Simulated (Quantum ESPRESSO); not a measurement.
A calculation with Quantum ESPRESSO 7.5 of TiAu (native input, structure typed inline):

File pw.in:

```
&CONTROL
  calculation = 'scf'
  prefix = 'pwscf'
  outdir = './tmp'
  pseudo_dir = './pseudo'
  tprnfor = .true.
  tstress = .true.
  disk_io = 'low'
/
&SYSTEM
  ibrav = 0
  nat = 2
  ntyp = 2
  ecutwfc = 45
  ecutrho = 360
  nbnd = 18
  occupations = 'smearing'
  smearing = 'fd'
  degauss = 0.00367493
/
&ELECTRONS
  conv_thr = 4d-10
  electron_maxstep = 120
  mixing_beta = 0.5
/
ATOMIC_SPECIES
Au   196.9666 au_pbesol_v1.uspp.F.UPF
Ti    47.8670 ti_pbesol_v1.4.uspp.F.UPF
CELL_PARAMETERS angstrom
   3.2540000000    0.0000000000    0.0000000000
   0.0000000000    3.2540000000    0.0000000000
   0.0000000000    0.0000000000    3.2540000000
ATOMIC_POSITIONS crystal
Au     0.0000000000    0.0000000000    0.0000000000
Ti     0.5000000000    0.5000000000    0.5000000000
K_POINTS automatic
8 8 8 0 0 0
```

pp_density.in

```
&INPUTPP
  prefix = 'pwscf'
  outdir = './tmp'
  filplot = 'density.dat'
  plot_num = 0
/
&PLOT
  nfile = 1
  filepp(1) = 'density.dat'
  iflag = 3
  output_format = 6
  fileout = 'density.cube'
/
```

File pp_potential.in:

```
&INPUTPP
  prefix = 'pwscf'
  outdir = './tmp'
  filplot = 'potential.dat'
  plot_num = 11
/
&PLOT
  nfile = 1
  filepp(1) = 'potential.dat'
  iflag = 3
  output_format = 6
  fileout = 'potential.cube'
/
```

Potentials or basis: GBRV 1.5 PBEsol.

Command:

```bash
$ OMP_NUM_THREADS=1 mpirun -n 2 pw.x -nk 2 -in pw.in > pw.out
$ OMP_NUM_THREADS=1 mpirun -n 1 pp.x -in pp_density.in > pp_density.out
$ OMP_NUM_THREADS=1 mpirun -n 1 pp.x -in pp_potential.in > pp_potential.out
```

Measurements of this composition are mostly on another form, of space group No. 51.

**Question.** Write the same calculation in another form: ASE script, structure typed inline.

**Answer.** As run:

run.py

```python
import numpy as np
from ase.calculators.espresso import Espresso, EspressoProfile
from ase import Atoms

atoms = Atoms(['Au', 'Ti'],
              cell=[[3.254, 0.0, 0.0], [0.0, 3.254, 0.0], [0.0, 0.0, 3.254]],
              scaled_positions=[[0.0, 0.0, 0.0], [0.5, 0.5, 0.5]],
              pbc=True)

input_data = {
    'control': {'calculation': 'scf', 'prefix': 'pwscf', 'outdir': './tmp', 'tprnfor': True, 'tstress': True, 'disk_io': 'nowf'},
    'system': {'ecutwfc': 45.0, 'ecutrho': 360.0, 'nbnd': 18, 'occupations': 'smearing', 'smearing': 'fd', 'degauss': 0.00367493},
    'electrons': {'conv_thr': 4e-10, 'electron_maxstep': 120, 'mixing_beta': 0.5},
}
pseudopotentials = {'Au': 'au_pbesol_v1.uspp.F.UPF', 'Ti': 'ti_pbesol_v1.4.uspp.F.UPF'}
profile = EspressoProfile(command='mpirun -n 2 pw.x -nk 2', pseudo_dir='pseudo')
dft = Espresso(profile=profile, input_data=input_data, pseudopotentials=pseudopotentials, kpts=(8, 8, 8), koffset=(0, 0, 0))
atoms.calc = dft

print(f'energy {atoms.get_potential_energy():.8f} eV')
print('forces (eV/A)')
print(np.round(atoms.get_forces(), 6))
print('stress (eV/A^3, Voigt)')
print(np.round(atoms.get_stress(), 8))
print(f'Fermi level {dft.get_fermi_level():.4f} eV')
```

Potentials or basis: GBRV 1.5 PBEsol.

The run is started by

```console
$ OMP_NUM_THREADS=1 python run.py
```

Both were run:

|  | native input, structure typed inline | ASE script, structure typed inline |
| --- | --- | --- |
| Pressure | -5.3 GPa | -5.3 GPa |
| Band gap on the k mesh | none (metal or under the smearing width) | none (metal or under the smearing width) |

Keys that steer only the numerical path or the files written may differ.

Run times: of two timed runs behind this (PBEsol single point; inputs of 2 atoms), the shorter took 25 s of wall time and the longer 28 s, on 2 MPI ranks of Arm Neoverse N1. The hosts were shared with other jobs, which can slow a run.
